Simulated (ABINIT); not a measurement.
KFeN: single point with PBE

The system is KFeN.

```
CELL_PARAMETERS angstrom
1.54084 0.88960 5.51026
-1.54084 0.88960 5.51026
0.00000 -1.77921 5.51026
ATOMIC_POSITIONS crystal
Fe 0.53582 0.53582 0.53582
K 0.02897 0.02897 0.02897
N 0.22726 0.22726 0.22726
```

The cell comes from a database or a generator and needn't be the stable form of this composition.

```json
{
 "Program": "ABINIT 10.8.3 (patched build)",
 "Task": "single point",
 "Functional": "PBE",
 "Potentials or basis": "JTH PAW PBE v2.0",
 "Cutoff": "707 eV",
 "k mesh": "10 × 10 × 10",
 "Occupations": "fermi-dirac, width 0.05 eV",
 "Spin": "collinear spin, ferromagnetic start",
 "Starting moments": "[3.0, 0.0, 0.0] μB",
 "Fine-grid cutoff": "1306.15 eV",
 "Exchange and correlation inside the PAW spheres": "full angular mesh (pawxcdev 0, this build's default; the released program takes 1)"
}
```

```yaml
Pressure: -0.3 GPa
Largest_force: 0.072 eV/Å
Band_gap_on_the_k_mesh: 0.46 eV, indirect (least direct gap 0.89 eV)
Net_moment: 0.00 μB per cell
Valence_electrons_inside_the_program's_atomic_spheres: Fe 14.61; K 7.21; N 2.52
```

Forces in eV/Å, atoms in the order of the input:
```
Fe   0.000  0.000  0.058
K    0.000  0.000  0.014
N    0.000  0.000 -0.072
```

Stress tensor (GPa, compression positive):
```
-0.60  0.00  0.00
 0.00 -0.60  0.00
 0.00  0.00  0.30
```

Levels at points of the mesh, in eV from the valence-band top:
Spin up:
| k point | band 11 | band 12 | band 13 | band 14 | band 15 | band 16 | band 17 | band 18 | band 19 | band 20 |
| --- | --- | --- | --- | --- | --- | --- | --- | --- | --- | --- |
| (0.00, 0.00, 0.00) | -5.18 | -4.33 | -1.80 | -0.47 | -0.47 | 1.54 | 3.84 | 3.84 | 3.86 | 5.95 |
| (0.50, 0.00, 0.00) | -3.93 | -3.88 | -0.92 | -0.66 | -0.50 | 0.70 | 1.26 | 1.51 | 3.34 | 5.80 |
| (0.50, 0.50, 0.00) | -4.04 | -3.93 | -1.07 | -0.75 | -0.53 | 0.78 | 1.31 | 2.49 | 3.50 | 6.06 |
| (0.50, 0.50, 0.50) | -5.18 | -4.90 | -1.18 | -0.45 | -0.45 | 1.56 | 3.79 | 3.80 | 3.80 | 5.95 |
Spin down:
```
           k point  band 11  band 12  band 13  band 14  band 15  band 16  band 17  band 18  band 19  band 20
(0.00, 0.00, 0.00)    -5.18    -4.33    -1.80    -0.47    -0.47     1.54     3.84     3.84     3.86     5.95
(0.50, 0.00, 0.00)    -3.93    -3.88    -0.92    -0.66    -0.50     0.70     1.26     1.51     3.34     5.80
(0.50, 0.50, 0.00)    -4.04    -3.93    -1.07    -0.75    -0.53     0.78     1.31     2.49     3.50     6.06
(0.50, 0.50, 0.50)    -5.18    -4.90    -1.18    -0.45    -0.45     1.56     3.79     3.80     3.80     5.96
```

Run time: 32 min on 1 thread of Arm Neoverse V1, with other jobs on the host, peak memory 0.56 GiB.

Caveat: the starting moments collapsed, and a magnetic state may lie lower. A k mesh can miss the band edges.
